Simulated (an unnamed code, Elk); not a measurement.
**Band table of Mo**

```
Mo
1.0
    -1.57100    1.57100    1.57100
     1.57100   -1.57100    1.57100
     1.57100    1.57100   -1.57100
Mo
1
Direct
  0.00000 0.00000 0.00000
```

The cell is COD entry 9011605, as deposited and not checked against the literature; nothing was relaxed. It is an old determination, and later ones may differ.

All numbers below come from DFT, PBE, all-electron APW+lo, Dirac cores, scalar-relativistic bands in Elk 11.2.3 with local patches.

Numerical set-up: a Γ-centred 13×13×13 k mesh, Fermi–Dirac smearing of 0.0272 eV, R·Kmax = 8 on the mean sphere radius, lmax = 10, no spin polarisation; the unnamed code's LAPW agrees with Elk's plain run of this crystal in finding no gap (where the two part, Elk's levels and gaps are left out).

Path points, in fractions of the reciprocal vectors: Γ (0.000, 0.000, 0.000), H (0.500, -0.500, 0.500), N (0.000, 0.000, 0.500), P (0.250, 0.250, 0.250). Levels in eV from the Fermi level; bands 5 to 12, counted from the lowest band of the run. The gap is zero.

```
# k(1/Å) point b5 b6 b7 b8 b9 b10 b11 b12
0.000 Γ -7.43 -1.54 -1.54 -1.54 1.51 1.51 16.21 16.21
0.100 - -7.37 -1.54 -1.54 -1.52 1.43 1.54 16.26 16.31
0.200 - -7.21 -1.55 -1.55 -1.45 1.22 1.62 16.42 16.61
0.300 - -6.94 -1.56 -1.56 -1.32 0.88 1.74 16.64 17.09
0.400 - -6.57 -1.56 -1.56 -1.15 0.44 1.91 16.93 17.71
0.500 - -6.14 -1.54 -1.54 -0.94 -0.07 2.11 17.24 18.44
0.600 - -5.65 -1.49 -1.49 -0.68 -0.63 2.33 17.57 18.88
0.700 - -5.15 -1.39 -1.39 -1.20 -0.37 2.55 17.71 17.90
0.800 - -4.66 -1.77 -1.25 -1.25 -0.04 2.79 16.80 18.23
0.900 - -4.24 -2.33 -1.05 -1.05 0.35 3.04 16.20 18.56
1.000 - -3.93 -2.86 -0.78 -0.78 0.74 3.33 15.91 18.88
1.100 - -3.78 -3.37 -0.45 -0.45 1.16 3.70 15.94 17.89
1.200 - -3.83 -3.81 -0.06 -0.06 1.58 4.18 16.23 16.72
1.300 - -4.25 -3.99 0.40 0.40 2.01 4.79 15.50 15.50
1.400 - -4.62 -4.27 0.92 0.92 2.43 5.50 14.28 14.28
1.500 - -4.93 -4.61 1.48 1.48 2.82 6.29 13.08 13.08
1.600 - -5.19 -4.94 2.08 2.08 3.17 7.10 11.95 11.95
1.700 - -5.40 -5.24 2.70 2.70 3.46 7.88 10.91 10.91
1.800 - -5.55 -5.47 3.27 3.27 3.68 8.55 10.04 10.04
1.900 - -5.64 -5.62 3.70 3.70 3.82 9.02 9.42 9.42
2.000 H -5.66 -5.66 3.87 3.87 3.87 9.19 9.19 9.19
2.101 - -5.63 -5.62 3.64 3.70 3.88 9.17 9.27 9.42
2.202 - -5.53 -5.48 3.06 3.23 3.91 9.09 9.48 10.02
2.303 - -5.36 -5.26 2.29 2.57 3.95 8.96 9.75 10.81
2.404 - -5.15 -4.95 1.46 1.86 4.01 8.75 10.03 11.70
2.505 - -4.92 -4.55 0.62 1.16 4.08 8.44 10.29 12.60
2.606 - -4.71 -4.07 -0.18 0.57 4.16 8.02 10.53 13.50
2.707 - -4.59 -3.53 -0.94 0.17 4.24 7.49 10.74 14.36
2.808 - -4.58 -2.92 -1.61 0.02 4.33 6.86 10.94 15.20
2.909 - -4.71 -2.24 -2.20 0.11 4.41 6.14 11.12 15.88
3.010 - -4.93 -2.70 -1.51 0.40 4.49 5.35 11.27 14.93
3.111 - -5.16 -3.09 -0.74 0.79 4.51 4.55 11.40 14.04
3.212 - -5.36 -3.37 0.07 1.17 3.65 4.61 11.50 13.30
3.313 - -5.49 -3.54 0.89 1.44 2.79 4.64 11.57 12.80
3.414 N -5.54 -3.60 1.49 1.55 2.19 4.65 11.59 12.62
3.515 - -5.52 -3.58 1.22 1.64 2.17 4.52 11.77 12.71
3.616 - -5.45 -3.52 0.75 1.64 2.11 4.15 12.27 12.96
3.717 - -5.36 -3.42 0.17 1.55 2.04 3.61 13.02 13.36
3.818 - -5.27 -3.28 -0.46 1.42 1.95 2.97 13.89 13.92
3.919 - -5.22 -3.11 -1.04 1.26 1.85 2.28 14.51 14.89
4.020 - -5.26 -2.91 -1.49 1.11 1.58 1.76 15.17 15.84
4.121 - -5.45 -2.69 -1.74 0.91 0.98 1.68 15.80 16.67
4.222 - -5.78 -2.46 -1.80 0.31 0.92 1.62 16.30 17.26
4.323 - -6.18 -2.22 -1.75 -0.24 0.92 1.57 16.58 17.49
4.424 - -6.58 -2.01 -1.67 -0.69 1.01 1.54 16.63 17.36
4.525 - -6.93 -1.81 -1.60 -1.06 1.16 1.53 16.53 17.02
4.626 - -7.20 -1.67 -1.56 -1.33 1.33 1.52 16.38 16.62
4.727 - -7.37 -1.57 -1.55 -1.49 1.46 1.52 16.26 16.32
4.828 Γ -7.43 -1.54 -1.54 -1.54 1.51 1.51 16.21 16.21
4.930 - -7.37 -1.56 -1.56 -1.48 1.49 1.49 16.26 16.32
5.032 - -7.20 -1.64 -1.64 -1.28 1.43 1.43 16.39 16.62
5.133 - -6.92 -1.76 -1.76 -0.95 1.35 1.35 16.60 17.01
5.235 - -6.56 -1.94 -1.94 -0.49 1.30 1.30 16.90 17.34
5.337 - -6.13 -2.16 -2.16 0.10 1.28 1.28 17.29 17.47
5.439 - -5.65 -2.41 -2.41 0.82 1.31 1.31 17.30 17.30
5.541 - -5.14 -2.65 -2.65 1.38 1.38 1.66 16.89 16.89
5.643 - -4.61 -2.88 -2.88 1.49 1.49 2.60 16.35 16.35
5.745 - -4.09 -3.06 -3.06 1.61 1.61 3.62 15.75 15.75
5.847 - -3.58 -3.21 -3.21 1.74 1.74 4.68 15.14 15.14
5.948 - -3.29 -3.29 -3.13 1.88 1.88 5.76 14.43 14.55
6.050 - -3.33 -3.33 -2.74 2.00 2.00 6.81 13.08 13.99
6.152 - -3.30 -3.30 -2.47 2.10 2.10 7.81 11.96 13.46
6.254 - -3.23 -3.23 -2.33 2.19 2.19 8.72 11.13 12.96
6.356 - -3.12 -3.12 -2.35 2.25 2.25 9.48 10.66 12.48
6.458 - -2.97 -2.97 -2.52 2.29 2.29 9.80 10.87 12.03
6.560 P -2.81 -2.81 -2.81 2.31 2.31 9.80 11.60 11.60
6.661 - -3.16 -2.65 -2.65 2.29 2.29 9.83 11.21 11.21
6.763 - -3.50 -2.51 -2.51 2.25 2.25 9.90 10.88 10.88
6.865 - -3.80 -2.41 -2.41 2.19 2.19 10.00 10.63 10.63
6.967 - -3.99 -2.37 -2.37 2.11 2.11 10.10 10.47 10.47
7.069 - -4.06 -2.42 -2.42 2.04 2.04 10.20 10.41 10.41
7.171 - -3.97 -2.57 -2.57 2.00 2.00 10.30 10.44 10.44
7.273 - -3.73 -2.82 -2.82 2.03 2.03 10.40 10.52 10.52
7.375 - -3.32 -3.14 -3.14 2.10 2.10 10.49 10.61 10.61
7.476 - -3.52 -3.52 -2.75 2.24 2.24 10.56 10.65 10.65
7.578 - -3.93 -3.93 -2.03 2.43 2.43 10.61 10.62 10.62
7.680 - -4.33 -4.33 -1.18 2.66 2.66 10.49 10.49 10.61
7.782 - -4.70 -4.70 -0.22 2.92 2.92 10.27 10.27 10.55
7.884 - -5.03 -5.03 0.81 3.19 3.19 9.99 9.99 10.38
7.986 - -5.30 -5.30 1.86 3.45 3.45 9.70 9.70 10.10
8.088 - -5.50 -5.50 2.84 3.67 3.67 9.44 9.44 9.72
8.190 - -5.62 -5.62 3.58 3.82 3.82 9.26 9.26 9.35
8.291 H -5.66 -5.66 3.87 3.87 3.87 9.19 9.19 9.19
10.023 P -2.81 -2.81 -2.81 2.31 2.31 9.80 11.60 11.60
10.123 - -3.06 -2.89 -2.50 2.29 2.30 9.82 10.86 11.77
10.223 - -3.26 -3.13 -2.14 2.22 2.30 9.92 10.08 12.27
10.323 - -3.48 -3.40 -1.72 2.12 2.28 9.26 10.09 13.00
10.423 - -3.89 -3.50 -1.26 2.01 2.27 8.43 10.33 13.37
10.523 - -4.32 -3.57 -0.75 1.89 2.24 7.60 10.61 13.37
10.623 - -4.72 -3.60 -0.20 1.78 2.22 6.80 10.91 13.24
10.723 - -5.06 -3.61 0.36 1.68 2.21 6.04 11.18 13.03
10.823 - -5.32 -3.61 0.89 1.61 2.19 5.36 11.40 12.82
10.923 - -5.48 -3.60 1.31 1.56 2.19 4.85 11.54 12.67
11.023 N -5.54 -3.60 1.49 1.55 2.19 4.65 11.59 12.62
```

Wall-clock: unnamed code, 8.2 s on one thread of Intel Xeon 6975P-C (Granite Rapids). Time covers all that its run computed. The hosts were shared, and the unnamed code was a development build.
